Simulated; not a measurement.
KAlO2: input, output and frames of a trajectory

Method: DFT PBE, scalar-relativistic, plane waves, PAW. The runs took a 420 eV cutoff, a shifted (0.5, 0.5, 0.5 steps) 2×2×2 mesh and Fermi–Dirac smearing (0.22 eV). The mesh is coarse. No spin polarisation.

16 atoms, starting at 1.10 times the perfect crystal's volume (space group Fd-3m, the cell as given, not relaxed at this level); Langevin thermostat at 2600 K (friction 0.005 fs⁻¹), fixed cell; 30 steps of 8 fs. The run is short and not equilibrated. The time step is too long for these atoms, so the motion is inaccurate.

The run converged.

Command:
```bash
dft run input.yaml --threads 4 --pin off --max-ram 5120MiB --backend cpu --events-out ev --progress --plain --runs-dir out
```

Input:
```yaml
crystal:
  lattice:
    - [-4.0428734582, 0.0, 4.0428734582]
    - [-4.0428734582, 0.0, -4.0428734582]
    - [0.0, -8.0857469164, 0.0]
  atoms:
    - { symbol: K, position: [0.5, 0.5, 0.5] }
    - { symbol: K, position: [0.0, 0.0, 0.0] }
    - { symbol: K, position: [0.5, 0.0, 0.25] }
    - { symbol: K, position: [0.0, 0.5, 0.75] }
    - { symbol: Al, position: [0.5, 0.0, 0.75] }
    - { symbol: Al, position: [0.0, 0.5, 0.25] }
    - { symbol: Al, position: [0.5, 0.5, 0.0] }
    - { symbol: Al, position: [0.0, 0.0, 0.5] }
    - { symbol: O, position: [0.5, 0.25, 0.875] }
    - { symbol: O, position: [0.0, 0.75, 0.375] }
    - { symbol: O, position: [0.25, 0.5, 0.125] }
    - { symbol: O, position: [0.75, 0.0, 0.625] }
    - { symbol: O, position: [0.75, 0.5, 0.125] }
    - { symbol: O, position: [0.25, 0.0, 0.625] }
    - { symbol: O, position: [0.5, 0.75, 0.875] }
    - { symbol: O, position: [0.0, 0.25, 0.375] }
basis:
  ecutwfc: 420
kpoints:
  mp_grid: { grid: [2, 2, 2], shift: [0.5, 0.5, 0.5] }
hamiltonian:
  xc: pbe
scf:
  occupations: { method: fermi_dirac, width: 0.2241 }
  lower_state_search: "off"
  convergence: { dr2_threshold: 1.0e-07 }
output:
  forces: true
  stress: true
md:
  timestep: 8.0
  n_steps: 30
  ensemble: nvt_langevin
  temperature: 2600.0
  initial_velocities: maxwell_boltzmann
  seed: 2092
  friction: 0.005
```

Output (its end):
```
...
md step    30: t =   240.00 fs T =  2696.0 K  F+E_penalty+E_count = -12856.51191911 eV  E_kin = 5.575785 eV  P_inst = 2.5183 GPa (11 SCF iters)
SCF converged after 11 iterations
Free energy (F): -12856.511919 eV
Harris-Foulkes:  -12856.511919 eV  (|F-HF|=1.23e-8)
Internal energy: -12856.509572 eV  (E = F + TS)
E sigma→0 (E₀):  -12856.510745 eV
Entropy (-TS):   -0.002347 eV (-0.147 meV/atom)
Fermi energy:    6.037205 eV
--- Per-component energies (eV) ---
  E_band       = -527.052287
  E_kinetic    = 2532.424903
  E_local      = -5747.094973  (includes V_loc(G=0)·N_el)
  E_nonlocal   = 474.101819
  E_hartree    = 2085.819108
  E_xc         = -1298.359250
  E_vxc        = -1539.314424  (∫ρ·V_xc dr)
  E_paw        = -6264.348388  (= ΣΔE_a)
  E_vpaw       = -418.827633  (= ΣTr[D̂ρ^β])
  E_aug_tail   = 0.019834  (compensation charges beyond the density's cutoff)
  E_ewald      = -4639.072625
  E_smearing   = -0.002347  (= −TS)
  E_closure    = -0.000000  (closes the sum)
  Σ components = -12856.511919   (vs F -12856.511919, Δ=0.00e0)
--- Forces (eV/Å), atoms counted from 1 ---
  atom   1  K     -0.01726681     0.13873707    -0.22064449
  atom   2  K     -0.24387734    -0.06803198    -0.78865223
  atom   3  K     -0.62505057    -0.36238517     0.02863073
  atom   4  K      1.83713436     0.35664428     1.03464938
  atom   5  Al    -0.21183571    -2.50284407    -2.07309505
  atom   6  Al     1.73087405    -4.38045222    -1.26180991
  atom   7  Al    -2.93002799    -1.67968926    -3.87062570
  atom   8  Al    -3.97774104     5.40368932     8.03337416
  atom   9  O      3.76428225     1.33745080     3.56859567
  atom  10  O      0.37316116     0.69616178     0.48831309
  atom  11  O     -2.70818438     1.81291305     2.69627142
  atom  12  O      4.26969916    -2.95413518    -4.78677300
  atom  13  O      1.12239606    -0.79972235    -0.17253039
  atom  14  O     -1.09662884     2.18288506    -1.37595847
  atom  15  O     -1.15888823     1.10314549    -0.27039837
  atom  16  O     -0.12803542    -0.28438284    -1.02938235
  max |Σ_I F_I| component: 3.55e-5 eV/Å
--- Stress (GPa, compression-positive) ---
        3.124033      -0.988906      -1.412566
       -0.988896      -3.676146       1.642093
       -1.412566       1.642112       1.347419
  P = ⅓ Tr σ = 0.2651 GPa (2.651 kbar)
--- MD trajectory: 30 steps, t = 0.0 → 240.0 fs ---
  final state: T = 2696.0 K   F+E_penalty+E_count = -12856.51191911 eV   E_kin = 5.575785 eV
```

Frames along the run (Å, eV/Å; dE is the potential energy from the first frame):

```xyz
16
Lattice="-4.043 0.000 4.043 -4.043 0.000 -4.043 0.000 -8.086 0.000" Properties=species:S:1:pos:R:3:forces:R:3 pbc="T T T" time_fs=0.00 dE_eV=0.0000 T_K=2438
K    -4.043   -4.043    0.000    0.000    0.000    0.000
K     0.000    0.000    0.000    0.000    0.000    0.000
K    -2.021   -2.021    2.021    0.000    0.000    0.000
K    -2.021   -6.064   -2.021    0.000    0.000    0.000
Al   -2.021   -6.064    2.021    0.000    0.000    0.000
Al   -2.021   -2.021   -2.021    0.000    0.000    0.000
Al   -4.043    0.000    0.000    0.000    0.000    0.000
Al    0.000   -4.043    0.000    0.000    0.000    0.000
O    -3.032   -7.075    1.011    0.000    0.000    0.000
O    -3.032   -3.032   -3.032    0.000    0.000    0.000
O    -3.032   -1.011   -1.011    0.000    0.000    0.000
O    -3.032   -5.054    3.032    0.000    0.000    0.000
O    -5.054   -1.011    1.011    0.000    0.000    0.000
O    -1.011   -5.054    1.011    0.000    0.000    0.000
O    -5.054   -7.075   -1.011    0.000    0.000    0.000
O    -1.011   -3.032   -1.011    0.000    0.000    0.000
16
Lattice="-4.043 0.000 4.043 -4.043 0.000 -4.043 0.000 -8.086 0.000" Properties=species:S:1:pos:R:3:forces:R:3 pbc="T T T" time_fs=16.00 dE_eV=1.7892 T_K=2020
K    -4.093   -4.047    0.014   -0.080   -0.069    0.597
K    -0.001    0.003   -0.166    0.239   -0.130   -0.357
K    -1.605   -2.043    2.049   -0.603    0.245   -0.126
K    -2.086   -6.195   -1.855    0.005   -0.086   -0.050
Al   -1.892   -6.057    1.835   -3.511   -2.131    2.499
Al   -2.272   -1.937   -1.929    3.417   -0.463   -0.006
Al   -4.223   -0.017    0.090    0.796    0.547    0.207
Al   -0.048   -3.971    0.023    1.536    0.231   -2.926
O    -2.986   -7.124    0.907    0.344    0.634   -0.480
O    -2.956   -2.882   -3.157   -1.671   -1.611   -1.031
O    -3.163   -0.895   -0.970   -0.948   -0.676    0.056
O    -3.150   -5.286    2.873   -1.215    2.089    1.728
O    -5.114   -1.021    1.227    0.488    1.667   -1.073
O    -1.032   -4.850    1.097    0.952    0.668   -0.278
O    -5.152   -7.179   -1.099    0.397    0.134    0.215
O    -1.080   -2.890   -0.982   -0.146   -1.050    1.026
16
Lattice="-4.043 0.000 4.043 -4.043 0.000 -4.043 0.000 -8.086 0.000" Properties=species:S:1:pos:R:3:forces:R:3 pbc="T T T" time_fs=40.00 dE_eV=3.0805 T_K=2008
K    -4.158   -4.027    0.078    0.071   -0.120    0.145
K     0.056    0.093   -0.470    0.598   -0.393    0.586
K    -1.135   -2.084    2.082   -2.518   -0.523   -1.399
K    -2.215   -6.396   -1.595   -0.525    0.523   -0.571
Al   -2.126   -6.069    1.821    2.173    2.507    2.366
Al   -2.257   -1.852   -1.792   -0.965    0.600   -3.783
Al   -4.344    0.068    0.155    0.485   -0.161   -1.190
Al    0.021   -3.885   -0.378   -2.276    1.563    4.335
O    -2.994   -7.013    0.749   -1.282   -0.697   -1.193
O    -3.041   -2.781   -3.416    1.414    0.504    0.672
O    -3.491   -1.076   -0.909    0.484    0.179    1.483
O    -3.499   -5.231    2.800    0.648   -0.892   -1.145
O    -5.367   -0.586    1.448    0.752    0.712   -0.628
O    -1.005   -4.584    1.352   -0.636   -2.149   -0.778
O    -5.202   -7.251   -1.216   -0.952    1.090    0.401
O    -1.408   -2.774   -0.744    2.529   -2.741    0.700
16
Lattice="-4.043 0.000 4.043 -4.043 0.000 -4.043 0.000 -8.086 0.000" Properties=species:S:1:pos:R:3:forces:R:3 pbc="T T T" time_fs=56.00 dE_eV=4.3144 T_K=1305
K    -4.198   -4.011    0.167    0.226   -0.274   -0.124
K     0.161    0.140   -0.651    0.932    0.031    1.168
K    -1.099   -2.117    2.004   -2.417   -0.296   -1.179
K    -2.317   -6.488   -1.547   -0.406    2.201   -1.180
Al   -2.211   -5.846    1.867   -0.847   -4.902    0.671
Al   -2.218   -1.754   -1.949   -0.559   -1.362    1.266
Al   -4.292    0.126    0.081   -0.667   -0.418   -0.100
Al   -0.013   -3.799   -0.350   -1.749   -1.900    1.635
O    -3.099   -6.812    0.565    0.821    0.155    1.925
O    -3.010   -2.695   -3.466    1.230    0.484    0.507
O    -3.489   -1.323   -0.719    0.318    1.407    0.483
O    -3.676   -5.301    2.605   -1.084    2.824    2.430
O    -5.395   -0.262    1.611    0.663   -2.494   -2.199
O    -1.132   -4.751    1.449    3.705    3.520   -2.128
O    -5.244   -7.150   -1.150   -1.413    0.369   -0.506
O    -1.559   -2.969   -0.631    1.247    0.655   -2.669
16
Lattice="-4.043 0.000 4.043 -4.043 0.000 -4.043 0.000 -8.086 0.000" Properties=species:S:1:pos:R:3:forces:R:3 pbc="T T T" time_fs=72.00 dE_eV=3.7732 T_K=2041
K    -4.248   -4.034    0.218   -0.036    0.149    0.037
K     0.301    0.086   -0.716   -0.080   -0.363    0.615
K    -1.237   -2.192    1.935   -1.173    0.489   -0.098
K    -2.430   -6.454   -1.564    0.403    1.570   -1.585
Al   -2.287   -5.805    1.946    1.130    1.281    0.545
Al   -2.315   -1.680   -1.974    2.530   -0.643    2.637
Al   -4.314    0.187   -0.022   -0.038    0.512    2.233
Al   -0.223   -3.893   -0.177   -0.333    0.991    2.688
O    -3.018   -6.625    0.652   -1.512   -1.806   -0.502
O    -2.854   -2.471   -3.344   -2.248   -1.979   -2.724
O    -3.342   -1.292   -0.492   -1.177    2.118   -1.450
O    -4.014   -5.060    2.691    3.776   -2.007   -1.391
O    -5.359   -0.255    1.391   -0.260   -1.349    0.294
O    -0.861   -4.622    1.406   -1.145   -0.769    0.180
O    -5.466   -6.903   -0.976    0.519   -0.310   -0.273
O    -1.514   -3.013   -0.845   -0.357    2.116   -1.207
16
Lattice="-4.043 0.000 4.043 -4.043 0.000 -4.043 0.000 -8.086 0.000" Properties=species:S:1:pos:R:3:forces:R:3 pbc="T T T" time_fs=96.00 dE_eV=4.3120 T_K=2122
K    -4.449   -3.947    0.267   -0.377    0.087    0.276
K     0.519   -0.008   -0.770   -0.633   -0.601    0.275
K    -1.553   -2.307    1.914   -0.460    1.102    0.412
K    -2.546   -6.292   -1.782    0.102    0.419   -0.416
Al   -2.401   -5.566    2.107    3.297   -3.292   -1.434
Al   -2.308   -1.647   -1.842   -0.815   -2.548   -1.536
Al   -4.479    0.336    0.072    1.102   -0.005    0.909
Al   -0.477   -3.922   -0.148    4.365    0.071    2.678
O    -3.179   -6.683    0.700    1.150    0.863    1.379
O    -3.155   -2.564   -3.567   -0.706   -0.532    1.250
O    -3.446   -1.037   -0.616   -0.315    0.252   -1.174
O    -3.830   -4.992    2.678   -1.585    0.442    1.684
O    -5.423   -0.604    1.238    0.535    1.896   -0.040
O    -0.787   -4.708    1.757   -1.835    0.879   -3.298
O    -5.541   -6.525   -0.665   -0.568   -1.094   -0.247
O    -1.185   -2.924   -1.252   -3.257    2.060   -0.718
16
Lattice="-4.043 0.000 4.043 -4.043 0.000 -4.043 0.000 -8.086 0.000" Properties=species:S:1:pos:R:3:forces:R:3 pbc="T T T" time_fs=112.00 dE_eV=3.5774 T_K=2403
K    -4.620   -3.785    0.305    0.248   -0.351    0.162
K     0.553   -0.097   -0.790   -0.717   -0.470    0.399
K    -1.787   -2.437    1.965   -0.218    1.212   -0.097
K    -2.658   -6.146   -1.937   -0.143    0.022    0.234
Al   -2.334   -5.636    2.129    1.083   -3.574   -0.551
Al   -2.446   -1.783   -1.983   -1.040    1.287   -1.328
Al   -4.525    0.479    0.261    2.392   -0.977   -1.880
Al   -0.224   -3.850   -0.184   -3.000    0.086    0.003
O    -3.173   -6.573    0.795    0.575   -0.538    0.697
O    -3.464   -2.669   -3.425    2.828    2.436    2.412
O    -3.624   -0.921   -0.928    0.005    0.241   -0.168
O    -3.693   -4.997    2.795   -1.720    0.605    0.889
O    -5.420   -0.665    1.124   -1.199   -0.132    1.255
O    -0.995   -4.731    1.708    1.718    1.833   -3.007
O    -5.617   -6.489   -0.448   -0.949    0.287   -1.151
O    -1.183   -2.788   -1.425    0.138   -1.969    2.132
16
Lattice="-4.043 0.000 4.043 -4.043 0.000 -4.043 0.000 -8.086 0.000" Properties=species:S:1:pos:R:3:forces:R:3 pbc="T T T" time_fs=128.00 dE_eV=5.3109 T_K=1806
K    -4.749   -3.617    0.433    0.828   -0.683   -0.259
K     0.539   -0.173   -0.774   -1.077   -0.437    0.431
K    -1.946   -2.520    2.058   -0.168    1.114   -0.365
K    -2.717   -6.056   -2.067    0.234   -0.045    0.465
Al   -2.133   -5.921    2.138   -1.339    3.854   -1.049
Al   -2.625   -1.883   -2.105    6.666    7.341    6.741
Al   -4.423    0.503    0.200   -0.754   -2.341   -0.862
Al   -0.137   -3.794   -0.138   -2.844   -0.727   -1.374
O    -3.132   -6.652    0.950   -0.060   -1.896   -1.329
O    -3.473   -2.607   -3.113   -3.891   -4.398   -7.090
O    -3.857   -0.772   -1.200    0.536    0.524    0.637
O    -3.596   -5.065    2.838    0.576    1.889    0.370
O    -5.447   -0.634    1.102   -0.471   -0.202    0.646
O    -1.083   -4.510    1.174   -1.006   -2.993    1.552
O    -5.829   -6.490   -0.309    3.239   -0.681   -0.682
O    -1.200   -2.832   -1.440   -0.469   -0.319    2.166
16
Lattice="-4.043 0.000 4.043 -4.043 0.000 -4.043 0.000 -8.086 0.000" Properties=species:S:1:pos:R:3:forces:R:3 pbc="T T T" time_fs=144.00 dE_eV=3.7366 T_K=3771
K    -4.755   -3.516    0.627    0.366   -0.601   -0.855
K     0.443   -0.220   -0.748   -0.652   -0.020    0.646
K    -2.068   -2.504    2.161    0.671    0.323   -0.648
K    -2.749   -6.032   -2.146    0.293   -0.082    0.235
Al   -2.021   -5.913    2.092   -3.339    0.573   -1.075
Al   -2.519   -1.601   -1.893   -1.823   -1.488   -1.407
Al   -4.390    0.355    0.121    0.136   -1.745    1.446
Al   -0.361   -3.955   -0.354    0.080    1.303    4.602
O    -3.125   -6.962    1.029    1.394   -0.401    0.461
O    -3.513   -2.540   -3.199    0.782   -1.216   -0.160
O    -4.004   -0.562   -1.350    1.735   -0.989    0.741
O    -3.401   -4.930    2.794    1.195   -0.235   -0.591
O    -5.484   -0.612    1.290    1.702    1.072   -0.783
O    -1.468   -4.685    0.843    0.890   -1.496    1.203
O    -5.606   -6.661   -0.345   -0.623    2.559   -2.675
O    -1.279   -2.870   -1.214   -2.807    2.443   -1.140
16
Lattice="-4.043 0.000 4.043 -4.043 0.000 -4.043 0.000 -8.086 0.000" Properties=species:S:1:pos:R:3:forces:R:3 pbc="T T T" time_fs=168.00 dE_eV=6.2769 T_K=2386
K    -4.669   -3.422    0.728   -0.193    0.016   -0.943
K     0.247   -0.288   -0.621   -0.298    0.368    1.483
K    -2.132   -2.317    2.222    0.785    0.262   -0.553
K    -2.806   -6.025   -2.271   -0.338   -0.185    0.236
Al   -2.295   -6.000    1.984    0.291    0.804   -1.203
Al   -2.626   -1.362   -1.763    4.414   -5.351   -3.824
Al   -4.352    0.111    0.274    0.658    3.360   -0.629
Al   -0.817   -4.190   -0.518    3.940    6.335   -1.592
O    -2.880   -7.465    1.195   -0.700    0.398    0.022
O    -3.161   -2.215   -3.225   -0.266   -1.083   -0.468
O    -3.818   -0.501   -1.225   -3.740    1.766    2.276
O    -3.274   -4.577    2.820   -1.023   -1.258   -0.862
O    -5.244   -0.538    1.573   -0.925    0.435   -0.533
O    -1.783   -5.091    0.271   -3.397   -4.807    5.091
O    -5.196   -6.433   -0.802    0.005   -0.229    1.290
O    -1.783   -2.677   -0.835    0.786   -0.829    0.208
16
Lattice="-4.043 0.000 4.043 -4.043 0.000 -4.043 0.000 -8.086 0.000" Properties=species:S:1:pos:R:3:forces:R:3 pbc="T T T" time_fs=184.00 dE_eV=6.5889 T_K=1830
K    -4.621   -3.448    0.739    0.280   -0.179   -1.458
K     0.140   -0.317   -0.464   -0.280    0.612    1.501
K    -1.993   -2.141    2.233    0.545    0.146   -0.372
K    -2.855   -6.058   -2.369   -0.399    0.017    0.484
Al   -2.409   -6.125    1.858    2.899    1.899    1.525
Al   -2.524   -1.500   -1.884   -2.017   -0.311    1.650
Al   -4.336    0.362    0.454    0.896   -0.710   -4.139
Al   -0.878   -3.994   -0.470   -0.378   -1.992    2.876
O    -2.799   -7.717    1.292   -0.495    0.719    1.342
O    -3.086   -2.270   -3.323   -0.207   -1.197   -0.088
O    -3.845   -0.559   -1.078   -0.102   -0.408    0.538
O    -3.412   -4.463    2.872   -0.461   -1.716   -1.278
O    -5.234   -0.477    1.698   -0.824    0.673   -1.261
O    -1.976   -5.502    0.277    2.138    2.689   -0.815
O    -4.969   -6.110   -0.850   -1.781   -1.170    0.937
O    -2.010   -2.731   -0.531    0.185    0.927   -1.442
16
Lattice="-4.043 0.000 4.043 -4.043 0.000 -4.043 0.000 -8.086 0.000" Properties=species:S:1:pos:R:3:forces:R:3 pbc="T T T" time_fs=200.00 dE_eV=6.8350 T_K=1972
K    -4.548   -3.552    0.678    0.036    0.028   -1.034
K     0.014   -0.292   -0.246   -0.700    0.413    0.329
K    -1.845   -2.003    2.213   -0.273    0.018    0.091
K    -2.951   -6.133   -2.434    0.156    0.272    0.410
Al   -2.336   -6.097    1.840    0.768    1.130    1.906
Al   -2.547   -1.619   -1.907    0.683    1.140    0.234
Al   -4.324    0.623    0.415    0.196   -2.958   -1.737
Al   -0.938   -3.914   -0.180    1.596   -1.835   -1.683
O    -2.919   -7.816    1.582    0.690    3.443   -0.813
O    -3.006   -2.400   -3.403   -0.893   -1.362    0.089
O    -3.788   -0.766   -1.142   -2.218    2.734    1.771
O    -3.562   -4.636    2.669   -0.596   -0.617    0.339
O    -5.331   -0.233    1.681   -1.628   -0.524   -1.453
O    -1.758   -5.534    0.206    0.557    1.392    1.611
O    -4.983   -5.912   -0.756   -0.584   -2.292    0.561
O    -2.188   -2.680   -0.445    2.211   -0.983   -0.621
16
Lattice="-4.043 0.000 4.043 -4.043 0.000 -4.043 0.000 -8.086 0.000" Properties=species:S:1:pos:R:3:forces:R:3 pbc="T T T" time_fs=224.00 dE_eV=4.7764 T_K=2519
K    -4.392   -3.755    0.445   -0.262    0.053   -0.442
K    -0.164   -0.257    0.000   -0.332    0.358   -1.175
K    -1.724   -1.790    2.158   -1.329   -0.187    0.085
K    -3.169   -6.295   -2.409    1.123    0.984    0.273
Al   -2.232   -5.842    2.150   -0.603   -0.720   -0.883
Al   -2.541   -1.568   -1.836   -0.129    0.066   -0.908
Al   -4.285    0.580    0.192   -1.063    0.877    5.434
Al   -0.749   -3.976   -0.182    3.521   -3.050   -0.329
O    -3.029   -7.280    1.659   -1.296   -2.582   -2.155
O    -3.087   -2.744   -3.369   -1.147    0.432    1.455
O    -3.948   -0.585   -0.913    2.937   -3.132   -3.082
O    -3.703   -4.961    2.420   -1.264    3.099    2.447
O    -5.671   -0.153    1.367   -0.313   -1.920    0.412
O    -1.330   -5.560    0.630    0.618    3.163   -0.532
O    -5.112   -6.196   -0.643    0.559    0.650    0.907
O    -1.873   -2.754   -0.492   -1.023    1.908   -1.506
16
Lattice="-4.043 0.000 4.043 -4.043 0.000 -4.043 0.000 -8.086 0.000" Properties=species:S:1:pos:R:3:forces:R:3 pbc="T T T" time_fs=240.00 dE_eV=4.0613 T_K=2696
K    -4.278   -3.857    0.248   -0.017    0.139   -0.221
K    -0.288   -0.251   -0.048   -0.244   -0.068   -0.789
K    -1.810   -1.682    2.114   -0.625   -0.362    0.029
K    -3.292   -6.398   -2.329    1.837    0.357    1.035
Al   -2.269   -5.702    2.297   -0.212   -2.503   -2.073
Al   -2.557   -1.545   -1.877    1.731   -4.380   -1.262
Al   -4.417    0.443    0.457   -2.930   -1.680   -3.871
Al   -0.393   -4.068   -0.274   -3.978    5.404    8.033
O    -3.209   -7.170    1.385    3.764    1.337    3.569
O    -3.318   -2.961   -3.206    0.373    0.696    0.488
O    -3.709   -0.684   -1.082   -2.708    1.813    2.696
O    -3.732   -4.709    2.556    4.270   -2.954   -4.787
O    -5.856   -0.314    1.169    1.122   -0.800   -0.173
O    -1.115   -5.335    0.979   -1.097    2.183   -1.376
O    -5.190   -6.364   -0.509   -1.159    1.103   -0.270
O    -1.593   -2.593   -0.634   -0.128   -0.284   -1.029
```

Wall time of the runs with 16 atoms in the input: PBE single point, 3.5 s; PBE dynamics run, 2.2 min. They ran on 4 threads (processor not recorded). Each time covers all that its run computed. The program was a development build.
